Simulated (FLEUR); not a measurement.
# TiPd (P4/mmm) in FLEUR: further runs

Runs on TiPd. Level: LDA. Tasks: band structure, equation of state.

All numbers are computed with FLEUR MaX-R8.1 (later development tree); they aren't measurements. Logs are shortened: lines on timing, memory, paths and dates and some standing lists are left out, and cuts for length are marked.

**1. The structure**

Symmetry: P4/mmm, No. 123, tetragonal system. The conventional cell has a = 2.815 Å, b = 2.815 Å, c = 3.866 Å, α = 90.00°, β = 90.00°, γ = 90.00°. Pd (site symmetry 4/mmm) is surrounded by 8 Ti at 2.77 Å and 4 Pd at 2.81 Å. Around Ti (site symmetry 4/mmm) lie 8 Pd at 2.77 Å and 4 Ti at 2.81 Å.

The cell comes from a database or a generator and needn't be the stable form of this composition.

**2. Band structure, LDA**

Input file inp.xml:

```xml
<?xml version="1.0" encoding="UTF-8" standalone="no"?>
<fleurInput fleurInputVersion="0.39">
   <comment>
      TiPd                                                                                                
   </comment>
   <calculationSetup>
      <cutoffs Kmax="4.39" Gmax="13.6" GmaxXC="13.6" numbands="0"/>
      <scfLoop itmax="60" minDistance="0.00001" maxIterBroyd="15" imix="Anderson" alpha="0.05" precondParam="0.0" spinf="2.0" sdNocoIR="T"/>
      <coreElectrons ctail="T" frcor="F" kcrel="0" coretail_lmax="0"/>
      <xcFunctional name="vwn" relativisticCorrections="F"/>
      <magnetism jspins="1"/>
      <soc l_soc="F" theta="0.0" phi="0.0" spav="F"/>
      <expertModes spex="0" secvar="F"/>
      <geometryOptimization l_f="F" forcealpha="1.0" forcemix="BFGS" epsdisp="0.00001" epsforce="0.00001"/>
      <ldaU l_linMix="F" mixParam="0.05" spinf="1.0"/>
   </calculationSetup>
   <cell>
      <bzIntegration valenceElectrons="30.0" mode="hist" fermiSmearingEnergy="0.00183747">
         <kPointListSelection listName="default-1"/>
         <!-- k-points included here -->
         <xi:include xmlns:xi="http://www.w3.org/2001/XInclude" href="kpts.xml"> </xi:include>
      </bzIntegration>
      <!-- symmetry operations included here -->
      <xi:include xmlns:xi="http://www.w3.org/2001/XInclude" href="sym.xml"> </xi:include>
      <bulkLattice scale="1.0">
         <bravaisMatrix>
[... 34 lines left out ...]
         <lo type="SCLO" l="0" n="3" eDeriv="0"/>
         <lo type="SCLO" l="1" n="3" eDeriv="0"/>
         <lo type="SCLO" l="1" n="3" eDeriv="1"/>
         <lo type="SCLO" l="2" n="3" eDeriv="2"/>
         <lo type="SCLO" l="3" n="4" eDeriv="2"/>
      </species>
   </atomSpecies>
   <atomGroups>
      <atomGroup species="Palladium (Pd)">
         <relPos label="                   1">1.000/2.000 1.000/2.000 1.000/2.000</relPos>
         <force calculate="T" relaxXYZ="TTT"/>
      </atomGroup>
      <atomGroup species="Titanium (Ti)">
         <relPos label="                   2">.0000000000 .0000000000 .0000000000</relPos>
         <force calculate="T" relaxXYZ="TTT"/>
      </atomGroup>
   </atomGroups>
   <output dos="F" band="F" slice="F">
      <checks vchk="F" cdinf="F"/>
      <bandDOS minEnergy="-.5*Htr" maxEnergy="0.5*Htr" sigma="0.015" storeEVData="T"/>
      <vacuumDOS vacdos="F" integ="F" star="F" nstars="0" locx1="0.0" locy1="0.0" locx2="0.0" locy2="0.0" nstm="0" tworkf="0.0"/>
      <unfoldingBand unfoldBand="F" supercellX="1" supercellY="1" supercellZ="1"/>
      <plotting iplot="0" polar="F">
         <plot TwoD="T" vec1="  1.0  0.0  0.0" vec2="  0.0  1.0  0.0" vec3="  0.0  0.0  1.0" zero="  0.0  0.0  0.0" file="plot"/>
      </plotting>
      <chargeDensitySlicing numkpt="0" minEigenval="0.0" maxEigenval="0.0" nnne="0" pallst="F"/>
      <specialOutput eonly="F"/>
      <moessbauerParams electricFieldGradient="T" isomerShift="T" coreHyperfine="T" valenceHyperfine="T"/>
      <magneticCircularDichroism mcd="F" energyLo="-10.0" energyUp="0.0"/>
   </output>
  <!-- We include the file relax.xml here to enable relaxations (see documentation) -->
  <xi:include xmlns:xi="http://www.w3.org/2001/XInclude" href="relax.xml"> <xi:fallback/> </xi:include>
</fleurInput>
```

Input file crystal.txt:

```
TiPd
&input cartesian=F /
2.8147090400  0.0000000000  0.0000000000
0.0000000000  2.8147090400  0.0000000000
0.0000000000  0.0000000000  3.8657642400
1.8897261246
1.0 1.0 1.0

2
46 0.5000000000  0.5000000000  0.5000000000
22 0.0000000000  0.0000000000  0.0000000000

&kpt div1=9 div2=9 div3=7 gamma=T /
```

Input file inp.xml (bands):

```
<?xml version="1.0" encoding="UTF-8" standalone="no"?>
<fleurInput fleurInputVersion="0.39">
   <comment>
      TiPd                                                                                                
   </comment>
   <calculationSetup>
      <cutoffs Kmax="4.39" Gmax="13.6" GmaxXC="13.6" numbands="0"/>
      <scfLoop itmax="60" minDistance="0.00001" maxIterBroyd="15" imix="Anderson" alpha="0.05" precondParam="0.0" spinf="2.0" sdNocoIR="T"/>
      <coreElectrons ctail="T" frcor="F" kcrel="0" coretail_lmax="0"/>
      <xcFunctional name="vwn" relativisticCorrections="F"/>
      <magnetism jspins="1"/>
      <soc l_soc="F" theta="0.0" phi="0.0" spav="F"/>
      <expertModes spex="0" secvar="F"/>
      <geometryOptimization l_f="F" forcealpha="1.0" forcemix="BFGS" epsdisp="0.00001" epsforce="0.00001"/>
      <ldaU l_linMix="F" mixParam="0.05" spinf="1.0"/>
   </calculationSetup>
   <cell>
      <bzIntegration valenceElectrons="30.0" mode="hist" fermiSmearingEnergy="0.00183747">
         <kPointListSelection listName="path-1"/>
         <!-- k-points included here -->
         <xi:include xmlns:xi="http://www.w3.org/2001/XInclude" href="kpts.xml"> </xi:include>
      </bzIntegration>
      <!-- symmetry operations included here -->
      <xi:include xmlns:xi="http://www.w3.org/2001/XInclude" href="sym.xml"> </xi:include>
      <bulkLattice scale="1.0">
         <bravaisMatrix>
[... 33 lines left out ...]
         <energyParameters s="4" p="4" d="3" f="4"/>
         <lo type="SCLO" l="0" n="3" eDeriv="0"/>
         <lo type="SCLO" l="1" n="3" eDeriv="0"/>
         <lo type="SCLO" l="1" n="3" eDeriv="1"/>
         <lo type="SCLO" l="2" n="3" eDeriv="2"/>
         <lo type="SCLO" l="3" n="4" eDeriv="2"/>
      </species>
   </atomSpecies>
   <atomGroups>
      <atomGroup species="Palladium (Pd)">
         <relPos label="                   1">1.000/2.000 1.000/2.000 1.000/2.000</relPos>
         <force calculate="T" relaxXYZ="TTT"/>
      </atomGroup>
      <atomGroup species="Titanium (Ti)">
         <relPos label="                   2">.0000000000 .0000000000 .0000000000</relPos>
         <force calculate="T" relaxXYZ="TTT"/>
      </atomGroup>
   </atomGroups>
   <output dos="F" band="T" slice="F">
      <checks vchk="F" cdinf="F"/>
      <bandDOS minEnergy="-.5*Htr" maxEnergy="0.5*Htr" sigma="0.015" storeEVData="T"/>
      <vacuumDOS vacdos="F" integ="F" star="F" nstars="0" locx1="0.0" locy1="0.0" locx2="0.0" locy2="0.0" nstm="0" tworkf="0.0"/>
      <unfoldingBand unfoldBand="F" supercellX="1" supercellY="1" supercellZ="1"/>
      <plotting iplot="0" polar="F">
         <plot TwoD="T" vec1="  1.0  0.0  0.0" vec2="  0.0  1.0  0.0" vec3="  0.0  0.0  1.0" zero="  0.0  0.0  0.0" file="plot"/>
      </plotting>
      <chargeDensitySlicing numkpt="0" minEigenval="0.0" maxEigenval="0.0" nnne="0" pallst="F"/>
      <specialOutput eonly="F"/>
      <moessbauerParams electricFieldGradient="T" isomerShift="T" coreHyperfine="T" valenceHyperfine="T"/>
      <magneticCircularDichroism mcd="F" energyLo="-10.0" energyUp="0.0"/>
   </output>
  <!-- We include the file relax.xml here to enable relaxations (see documentation) -->
  <xi:include xmlns:xi="http://www.w3.org/2001/XInclude" href="relax.xml"> <xi:fallback/> </xi:include>
</fleurInput>
```

Potentials or basis: all-electron, FLAPW.

Command:

```
$ inpgen -f crystal.txt -profile fastHighL
$ # inp.xml edited to the form shown
$ fleur_MPI
$ fleur_MPI   # second run, on inp.xml (bands)
```

Standard output:

```text
Welcome to FLEUR        (www.flapw.de)
      MaX-Release 8.1          (www.max-centre.eu)

 ========== k-point set info ==========
 Selected k-point list: default-1
 k-point list type: mesh
 9 x 9 x 7
 Number of k points: 60

 ------------Calculation Setup---------------------------
 Number of MPI-tasks      :            1
 Number of PE/node        :            1
 Number of OMP-threads    :            1
 Most efficient MPI parallelization for:
           1           2           3           4           5           6          10          12          15          20          30          60
 Additional eigenvalue parallelization possible
 Number of basis functions:          381
 Approximate size of matrices (H+S) per k-point:         0.002 GB
 --------------------------------------------------------
 Iteration:     1   Distance:      21.98115888 me/bohr^3
 Iteration:     2   Distance:      14.97954569 me/bohr^3
 Iteration:     3   Distance:       7.29131565 me/bohr^3
 Iteration:     4   Distance:       4.50351954 me/bohr^3
 Iteration:     5   Distance:       3.03519053 me/bohr^3
 Iteration:     6   Distance:       2.13811709 me/bohr^3
 Iteration:     7   Distance:       0.57365886 me/bohr^3
 Iteration:     8   Distance:       0.53093991 me/bohr^3
 Iteration:     9   Distance:       0.10554603 me/bohr^3
 Iteration:    10   Distance:       0.03531186 me/bohr^3
 Iteration:    11   Distance:       0.02295035 me/bohr^3
 Iteration:    12   Distance:       0.00596499 me/bohr^3
 Iteration:    13   Distance:       0.00449990 me/bohr^3
 Iteration:    14   Distance:       0.00032819 me/bohr^3
 Iteration:    15   Distance:       0.00038241 me/bohr^3
 Iteration:    16   Distance:       0.00027314 me/bohr^3
 Iteration:    17   Distance:       0.00017636 me/bohr^3
 Iteration:    18   Distance:       0.00007265 me/bohr^3
 Iteration:    19   Distance:       0.00001437 me/bohr^3
 Iteration:    20   Distance:       0.00000297 me/bohr^3

 ********************************************************************
 Run finished successfully
 Stop message:
   all done
 ********************************************************************
```

Wall time 42 s (1 thread of Intel Xeon 6975P-C (Granite Rapids), shared host); peak memory 0.06 GiB.

Results:

```
Free energy                                           : -160395.2509 eV
Band gap along the path                               : none (metal or under the smearing width)
Valence electrons inside the program's atomic spheres : Pd 16.86; Ti 10.01 (radii Pd 2.46, Ti 2.23 bohr)
```

Levels at the corners of the path, in eV from the Fermi level:
| point | band 13 | band 14 | band 15 | band 16 | band 17 | band 18 |
| --- | --- | --- | --- | --- | --- | --- |
| Γ | -2.89 | -1.81 | -0.48 | 0.63 | 2.72 | 2.72 |
| X | -2.66 | -2.37 | -0.83 | -0.50 | 1.23 | 1.35 |
| M | -0.86 | 0.45 | 2.30 | 2.30 | 2.56 | 2.57 |
| Γ | -2.89 | -1.81 | -0.48 | 0.63 | 2.72 | 2.72 |
| Z | -2.61 | -2.61 | -1.75 | -1.09 | 1.02 | 1.68 |
| R | -2.84 | -0.05 | 0.08 | 0.30 | 0.58 | 2.18 |
| A | -2.19 | -1.07 | -1.07 | -0.85 | 2.01 | 3.83 |
| Z | -2.61 | -2.61 | -1.75 | -1.09 | 1.02 | 1.68 |
| X | -2.66 | -2.37 | -0.83 | -0.50 | 1.23 | 1.35 |
| R | -2.84 | -0.05 | 0.08 | 0.30 | 0.58 | 2.18 |
| M | -0.86 | 0.45 | 2.30 | 2.30 | 2.56 | 2.57 |
| A | -2.19 | -1.07 | -1.07 | -0.85 | 2.01 | 3.83 |

Core levels (eV from the Fermi level):
| atom | levels |
| --- | --- |
| 1 Pd | 1s1/2 -24122.0, 2s1/2 -3522.0, 2p1/2 -3268.9, 2p3/2 -3109.7, 3s1/2 -634.4, 3p1/2 -534.4, 3p3/2 -506.6, 3d3/2 -328.9, 3d5/2 -323.4 |
| 2 Ti | 1s1/2 -4849.4, 2s1/2 -529.6, 2p1/2 -442.0, 2p3/2 -436.2 |

**3. Equation of state, LDA, 14.39 Å³/atom (volume scaled by 0.94)**

Changes to inp.xml since step 2:

```diff
@@ -6,3 +6,3 @@
    <calculationSetup>
-      <cutoffs Kmax="4.39" Gmax="13.6" GmaxXC="13.6" numbands="0"/>
+      <cutoffs Kmax="4.54" Gmax="14.1" GmaxXC="14.1" numbands="0"/>
       <scfLoop itmax="60" minDistance="0.00001" maxIterBroyd="15" imix="Anderson" alpha="0.05" precondParam="0.0" spinf="2.0" sdNocoIR="T"/>
@@ -24,3 +24,3 @@
       <xi:include xmlns:xi="http://www.w3.org/2001/XInclude" href="sym.xml"> </xi:include>
-      <bulkLattice scale="1.0">
+      <bulkLattice scale="0.9795861087">
          <bravaisMatrix>
@@ -34,3 +34,3 @@
       <species name="Palladium (Pd)" element="Pd" atomicNumber="46">
-         <mtSphere radius="2.46" gridPoints="813" logIncrement="0.016"/>
+         <mtSphere radius="2.39" gridPoints="813" logIncrement="0.016"/>
          <atomicCutoffs lmax="10" lnonsphr="10"/>
@@ -51,3 +51,3 @@
       <species name="Titanium (Ti)" element="Ti" atomicNumber="22">
-         <mtSphere radius="2.23" gridPoints="737" logIncrement="0.016"/>
+         <mtSphere radius="2.16" gridPoints="737" logIncrement="0.016"/>
          <atomicCutoffs lmax="9" lnonsphr="9"/>
```

Potentials or basis: all-electron, FLAPW.

Command:

```
$ inpgen -f crystal.txt -profile fastHighL
$ # inp.xml edited to the form shown
$ fleur_MPI
```

Wall time 40 s (1 thread of Intel Xeon 6975P-C (Granite Rapids), shared host); peak memory 0.08 GiB.

Results (log left out):

| Property | Result |
| --- | --- |
| Free energy | -160395.2991 eV |
| Band gap on the k mesh | none (metal or under the smearing width) |
| Valence electrons inside the program's atomic spheres | Pd 16.71; Ti 9.92 (radii Pd 2.39, Ti 2.16 bohr) |

**4. Equation of state, LDA, 14.70 Å³/atom (volume scaled by 0.96)**

Changes to inp.xml since step 3:

```diff
@@ -24,3 +24,3 @@
       <xi:include xmlns:xi="http://www.w3.org/2001/XInclude" href="sym.xml"> </xi:include>
-      <bulkLattice scale="0.9795861087">
+      <bulkLattice scale="0.9864848297">
          <bravaisMatrix>
```

Command:

```
$ inpgen -f crystal.txt -profile fastHighL
$ # inp.xml edited to the form shown
$ fleur_MPI
```

Run time: 40 s. Hardware: 1 thread of Intel Xeon 6975P-C (Granite Rapids), shared host; peak memory 0.09 GiB.

Results (log left out):

- Free energy: -160395.2969 eV
- Band gap on the k mesh: none (metal or under the smearing width)
- Valence electrons inside the program's atomic spheres: Pd 16.68; Ti 9.90 (radii Pd 2.39, Ti 2.16 bohr)

**5. Equation of state, LDA, 15.31 Å³/atom**

Changes to inp.xml since step 4:

```diff
@@ -24,3 +24,3 @@
       <xi:include xmlns:xi="http://www.w3.org/2001/XInclude" href="sym.xml"> </xi:include>
-      <bulkLattice scale="0.9864848297">
+      <bulkLattice scale="1.0000000000">
          <bravaisMatrix>
```

Command:

```
$ inpgen -f crystal.txt -profile fastHighL
$ # inp.xml edited to the form shown
$ fleur_MPI
```

Wall time 44 s (1 thread of Intel Xeon 6975P-C (Granite Rapids), shared host); peak memory 0.09 GiB.

The run converged. Its results:

| Item | Value |
| --- | --- |
| Free energy | -160395.2510 eV |
| Band gap on the k mesh | none (metal or under the smearing width) |
| Valence electrons inside the program's atomic spheres | Pd 16.63; Ti 9.86 (radii Pd 2.39, Ti 2.16 bohr) |

**6. Equation of state, LDA, 15.93 Å³/atom (volume scaled by 1.04)**

Changes to inp.xml since step 5:

```diff
@@ -24,3 +24,3 @@
       <xi:include xmlns:xi="http://www.w3.org/2001/XInclude" href="sym.xml"> </xi:include>
-      <bulkLattice scale="1.0000000000">
+      <bulkLattice scale="1.0131594038">
          <bravaisMatrix>
```

Potentials or basis: all-electron, FLAPW.

Command:

```
$ inpgen -f crystal.txt -profile fastHighL
$ # inp.xml edited to the form shown
$ fleur_MPI
```

It took 45 s on 1 thread of Intel Xeon 6975P-C (Granite Rapids), shared host; peak memory 0.09 GiB.

The run converged. Its results:

```yaml
Free_energy: -160395.1597 eV
Band_gap_on_the_k_mesh: none (metal or under the smearing width)
Valence_electrons_inside_the_program's_atomic_spheres: Pd 16.59; Ti 9.82 (radii Pd 2.39, Ti 2.16 bohr)
```

**7. Equation of state, LDA, 16.23 Å³/atom (volume scaled by 1.06)**

Changes to inp.xml since step 6:

```diff
@@ -24,3 +24,3 @@
       <xi:include xmlns:xi="http://www.w3.org/2001/XInclude" href="sym.xml"> </xi:include>
-      <bulkLattice scale="1.0131594038">
+      <bulkLattice scale="1.0196128224">
          <bravaisMatrix>
```

Command:

```
$ inpgen -f crystal.txt -profile fastHighL
$ # inp.xml edited to the form shown
$ fleur_MPI
```

Run time: 49 s. Hardware: 1 thread of Intel Xeon 6975P-C (Granite Rapids), shared host; peak memory 0.09 GiB.

Results (log left out):

* Free energy: -160395.1001 eV
* Band gap on the k mesh: none (metal or under the smearing width)
* Valence electrons inside the program's atomic spheres: Pd 16.57; Ti 9.81 (radii Pd 2.39, Ti 2.16 bohr)

**8. Equation of state, LDA**

No new run: the results of the series are fitted here.

Results:

- Equilibrium volume: 14.50 Å³/atom
- Bulk modulus at fixed shape and positions: 192 GPa
- Pressure derivative of the bulk modulus: 4.6 (rough: it moves with the points fitted)

Energy against volume, from the lowest point:
| volume (Å³/atom) | energy (meV/atom) |
| --- | --- |
| 14.395 | 0.00 |
| 14.701 | 1.09 |
| 15.313 | 24.01 |
| 15.926 | 69.69 |
| 16.232 | 99.50 |

Caveat: the cell was scaled at fixed shape and fractional positions, which overstates the stiffness of a crystal with free parameters, most of all of layers and chains.
